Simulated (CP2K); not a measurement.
Ta2O5 under changes of volume

One of the cells (13.840 Å³/atom); the others are scaled copies at fixed shape and fractional positions:

```
Ta O
1.0
     3.84141    0.00000    0.00000
     0.00000    3.86272    0.00000
    -1.81894    0.00000    6.52896
Ta O
2 5
Cartesian
  0.9667 0.0000 1.3625
  1.0558 0.0000 5.1665
  1.0112 0.0000 3.2645
  2.8771 0.0000 0.8447
  -0.8547 0.0000 5.6843
  0.9311 1.9314 1.3167
  1.0914 1.9314 5.2123
```

The cell comes from a database or a generator and needn't be the stable form of this composition.

| Property | Result |
| --- | --- |
| Program | CP2K 2026.2 |
| Functional | PBE |
| Potentials or basis | POTENTIAL_UZH Ta GTH-PBE-q13, O GTH-PBE-q6; TZVP-MOLOPT-PBE-GTH basis |
| Density cutoff | 8163 eV |
| k mesh | 7 × 7 × 4 |
| Occupations | fermi-dirac, width 0.05 eV |
| Spin | no spin polarisation |

```tsv
volume (Å³/atom)	energy over the lowest point (meV/atom)	pressure (GPa)	gap on the mesh (eV)	largest force (eV/Å)
13.009	?	?	?	?
13.286	14.85	9.4	2.36	0.144
13.563	3.17	4.2	2.31	0.121
13.840	0.00	-0.5	2.26	0.101
14.117	4.69	-4.7	2.21	0.120
14.393	16.06	-8.4	2.16	0.164
14.670	33.61	-11.8	2.11	0.206
```

Q: What does the run at 13.009 Å³/atom give?

A: Energy over the lowest point 35.99 meV/atom; pressure 15.2 GPa; gap on the mesh 2.42 eV; largest force 0.169 eV/Å.

Worked out: A Birch-Murnaghan fit of order 3 (a polynomial in V^(-2/3)) to the other rows has its minimum at 13.81 Å³/atom with B0 = V·E''(V) = 225 GPa and B' = 4.8 at fixed shape and positions, which overstates the stiffness. It gives 36.28 meV/atom at 13.009 Å³/atom, against the run's 35.99, and -dE/dV = 15.4 GPa, against 15.2. A straight line through the other rows of the gap, of slope -2.52 eV per unit of ln V, extrapolates to 2.41 eV, against the run's 2.42.

Energies are extrapolated to zero smearing.

Caveats: spin-orbit coupling is left out, which moves the levels of the heavy elements; an odd mesh through Γ misses points on the zone boundary, where band edges often lie; the basis of atomic orbitals isn't converged, which shifts pressures, moduli and gaps.

Run times: 7 timed runs behind this (PBE single point; inputs of 7 atoms) took 71 s to 1.9 min of wall time each (median 80 s), on one thread of Arm Neoverse V2. Launch command: `OMP_NUM_THREADS=1 cp2k.psmp -i ta2o5_eos.inp -o ta2o5_eos.out`. The hosts were shared, so the times are rough.
